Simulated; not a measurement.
## InP with Cd replacing In: Gradients around a point defect

Defect: Cd replacing In, cell charge -1, 54 atoms; a supercell of InP (zinc blende type, F-43m) built from a structure deposited in the COD, with the ions relaxed around the defect (PBE).

```cif
data_CdIn26P27
_symmetry_space_group_name_H-M 'F-43m'
_symmetry_Int_Tables_number 216
_cell_length_a 17.6061
_cell_length_b 17.6061
_cell_length_c 17.6061
_cell_angle_alpha 90.000
_cell_angle_beta 90.000
_cell_angle_gamma 90.000
loop_
_atom_site_label
_atom_site_type_symbol
_atom_site_symmetry_multiplicity
_atom_site_Wyckoff_symbol
_atom_site_fract_x
_atom_site_fract_y
_atom_site_fract_z
Cd Cd 4 a 0.0000 0.0000 0.0000
In2 In 48 h 0.1658 0.9985 0.1658
In5 In 16 e 0.3330 0.8330 0.1670
In9 In 16 e 0.6665 0.6665 0.3335
In15 In 24 f 0.5000 0.6672 0.5000
P28 P 16 e 0.0828 0.9172 0.0828
P29 P 24 g 0.2500 0.9170 0.2500
P33 P 48 h 0.5834 0.7505 0.4166
P41 P 16 e 0.4166 0.5834 0.4166
P54 P 4 c 0.7500 0.2500 0.7500
```

One atom of each set is listed; the run and its k-mesh use a cell of 54 atoms with edges of 12.45, 12.45, 12.45 Å.

The numbers come from a DFT calculation (PBE, plane waves and PAW (field gradients read without the response of the frozen cores, which leaves them typically 4 to 6 % off), scalar-relativistic, 420 eV cutoff, Γ-centred 3×3×3 k-points, Fermi–Dirac smearing 0.01 eV, cell charge -1).

C_Q = eQV_zz/h, which is 24.18 MHz for Q = 1 b and V_zz = 10²¹ V/m²; η = (V_xx − V_yy)/V_zz.

Moments used: Q(115In) = 772.0 mb. A dash for C_Q marks nuclei without such a moment.

Task: What gradients do the nuclei at and around the defect feel?

Result: The run is not spin-polarised.

```tsv
site	atoms alike	distance (Å)	to the next image (Å)	V_zz (10²¹ V/m²)	η	C_Q (MHz)
Cd	1	0.00	12.45	0.00	–	–
P28	4	2.53	10.49	-3.05	0.00	–
In2	12	4.13	8.32	-3.01	0.38	-56.1
P33	12	4.86	8.68	0.23	0.91	–
In15	6	5.86	9.28	0.52	0.92	9.64
P29	6	6.39	6.39	-0.49	0.62	–
In9	4	7.19	7.19	0.41	0.00	7.65
In5	4	7.19	7.19	0.66	0.00	12.2
P41	4	7.62	7.62	-0.034	0.00	–
P54	1	7.62	7.62	0.00	–	–
```

In the pure host every site is cubic and has no gradient, so all of these come from the defect and its images; values under about 0.05 can also be noise of the relaxation.

The impurity has 4 P at 2.53 Å.

The defect repeats with the cell of 54 atoms, so it feels its images. P29, In9, In5, P41 and P54 lie about as near to a second image as to the first, so V_zz and η there (zeros too) aren't those beside a lone defect. The relaxation keeps the site symmetry -43m of the start, so the impurity can't leave its site; a start off the site could end lower. A uniform background compensates the cell's charge. Without spin–orbit coupling (the program notes it for Cd and In) the gradients can shift by some per cent, and by up to a factor of two as the program warns. With a gap of 0.6 eV on this mesh, small gradients can still move by 0.1 × 10²¹ V/m² or more as the k-mesh gets denser. Where η is near 1 the sign of V_zz means little.

The relaxation (4 steps) took 2.1 min of wall time (8.2 min of CPU time) and 6.6 GiB at its peak, on 4 threads of AMD EPYC 9R14 (Zen 4) (x86_64; 8 cores open to the job, memory cap 8.0 GiB, no GPU), a shared host with a load of 0.4 a core.
